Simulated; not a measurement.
Predict the output of the script below (unnamed code through its Python package).

Contents of `cscocl3.yaml`:
```yaml
crystal:
  lattice:
    - [7.2019, 0.0, 0.0]
    - [-3.60095, 6.237028, 0.0]
    - [0.0, 0.0, 6.0315]
  atoms:
    - { symbol: Cs, position: [0.333333, 0.666667, 0.75] }
    - { symbol: Cs, position: [0.666667, 0.333333, 0.25] }
    - { symbol: Co, position: [0.0, 0.0, 0.0], spin: 2.5 }
    - { symbol: Co, position: [0.0, 0.0, 0.5], spin: 2.5 }
    - { symbol: Cl, position: [0.1545, 0.8455, 0.25] }
    - { symbol: Cl, position: [0.309, 0.1545, 0.75] }
    - { symbol: Cl, position: [0.1545, 0.309, 0.25] }
    - { symbol: Cl, position: [0.8455, 0.1545, 0.75] }
    - { symbol: Cl, position: [0.691, 0.8455, 0.25] }
    - { symbol: Cl, position: [0.8455, 0.691, 0.75] }
magnetization:
  spin_polarized: true
kpoints:
  mp_grid: { kspacing: 0.3 }
hamiltonian:
  xc: pbesol
scf:
  occupations: { method: cold, width: 0.05 }
basis:
  ecutwfc: 420
output:
  forces: true
  stress: true
  eigenvalues: true
relax:
  f_tol: 0.01
```

`convert_cscocl3.py`:
```python
# -*- coding: utf-8 -*-
import dft as az


def main():
    calculation = az.Calculation.from_yaml("cscocl3.yaml")
    print(calculation.to_python())


if __name__ == "__main__":
    main()
```

```console
$ python convert_cscocl3.py
(
    az.Lattice.of(((7.2019, 0.0, 0.0), (-3.60095, 6.237028, 0.0), (0.0, 0.0, 6.0315)))
    .atom("Cs", (0.333333, 0.666667, 0.75))
    .atom("Cs", (0.666667, 0.333333, 0.25))
    .atom("Co", (0.0, 0.0, 0.0), moment=2.5)
    .atom("Co", (0.0, 0.0, 0.5), moment=2.5)
    .atom("Cl", (0.1545, 0.8455, 0.25))
    .atom("Cl", (0.309, 0.1545, 0.75))
    .atom("Cl", (0.1545, 0.309, 0.25))
    .atom("Cl", (0.8455, 0.1545, 0.75))
    .atom("Cl", (0.691, 0.8455, 0.25))
    .atom("Cl", (0.8455, 0.691, 0.75))
    .calculation()
    .basis(cutoff=420.0)
    .kpoints(spacing=0.3)
    .functional("pbesol")
    .spin("collinear")
    .occupations(method="cold", width=0.05)
    .relax(force_tolerance=0.01)
    .forces()
    .stress()
    .band_table(publish=True)
)
```

The input is only written out: it wasn't run, and its settings aren't tested.

(A comment or docstring line of the script was reworded after the run, the code is as it ran.)

Timing: the run behind this (10 atoms in its input) took 0.3 s of wall time on one thread of Arm Neoverse V2. The host was shared, and the program was a development build.
